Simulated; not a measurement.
## A series in volume per atom on SrHg

All results are calculated. Periodic Kohn-Sham DFT of a crystal at fixed atoms; pressure and stress are positive in compression; the energy is the free energy less that of spherical unpolarised free atoms; site moments are those in the method's own spheres, positive along +z.

Cell of the first row (space group Pm-3m, No. 221):
```
SrHg
1.0
      3.8749     0.0000     0.0000
      0.0000     3.8749     0.0000
      0.0000     0.0000     3.8749
Sr Hg
1 1
Direct
  0.50000 0.50000 0.50000
  0.00000 0.00000 0.00000
```

Settings of every row: method all-electron LAPW; functional PBE; relativity scalar; k mesh 8x8x8; filling fermi-dirac; smearing width 0.08 eV; basis error target 1 meV/atom; nucleus gaussian.

Atom start moment: 0 on all atoms.

Limits: no spin-orbit coupling on heavy atoms.

```
row  volume per atom (Å³)  energy less free atoms (eV/atom)  pressure (GPa)
  1                29.092                           -1.4032           3.709
  2                30.004                           -1.4206           2.418
  3                30.932                           -1.4313           1.311
  4                 31.86                                 ?               ?
  5                32.788                           -1.4359          -0.402
```

Question: what energy less free atoms and pressure should row 4 give?

Worked fit of energy less free atoms. Take u = (V_r/V)^(2/3) − 1 with V_r = 30.468 Å³ an atom, which is twice the finite (Eulerian) strain; such expansions in the strain, on which the Birch-Murnaghan equation of state is built, carry the rest volume and the bulk modulus. The shown rows have u = 0.03129, 0.01028, -0.01003, -0.04775. Least squares give energy less free atoms = −1.42674 + 0.53 × u + 7.086 × u² eV/atom; a straight line predicts inner rows, each left out in turn, worse (root mean square 0.0069 against 0.00011 eV/atom). The rows lie off it by 0.0000, -0.0001, 0.0000, 0.0000. Its lowest point lies at u = -0.0374, or V = 32.26 Å³ an atom, and the curvature there gives the bulk modulus at fixed shape and fractions, B = (4/9)(1 + u)² E″(u)/V = 29 GPa. The withheld row has u = -0.02934, so the fit gives −1.42674 + 0.53 × (-0.02934) + 7.086 × (-0.02934)² = -1.4362 eV/atom.

The calculation gave -1.4361 eV/atom. The fit lies 0.0001 eV/atom (0.3 % of the column's range) below it, one unit of the last digit.

Worked fit of pressure. Take u = (V_r/V)^(2/3) − 1 with V_r = 30.468 Å³ an atom, which is twice the finite (Eulerian) strain; such expansions in the strain, on which the Birch-Murnaghan equation of state is built, carry the rest volume and the bulk modulus. The shown rows have u = 0.03129, 0.01028, -0.01003, -0.04775. Least squares give pressure = 1.8413 + 54.642 × u + 160.57 × u² GPa; a straight line predicts inner rows, each left out in turn, worse (root mean square 0.16 against 0.0041 GPa). The rows lie off it by 0.001, -0.002, 0.002, 0.000. The pressure vanishes at u = -0.0379, or V = 32.29 Å³ an atom, and there the bulk modulus at fixed shape and fractions is B = −V dP/dV = (2/3)(1 + u) dP/du = 27.2 GPa. The withheld row has u = -0.02934, so the fit gives 1.8413 + 54.642 × (-0.02934) + 160.57 × (-0.02934)² = 0.376 GPa.

The calculation gave 0.381 GPa. The fit lies 0.005 GPa (1.3 % of the value, 0.12 % of the column's range) below it; its largest miss of a shown row is 0.002 GPa.

Run times: 5 timed runs behind this (inputs of 2 atoms) needed 6.4 to 11 s of wall time each (median 6.7 s), on one thread (processor not recorded). The program was a development build.
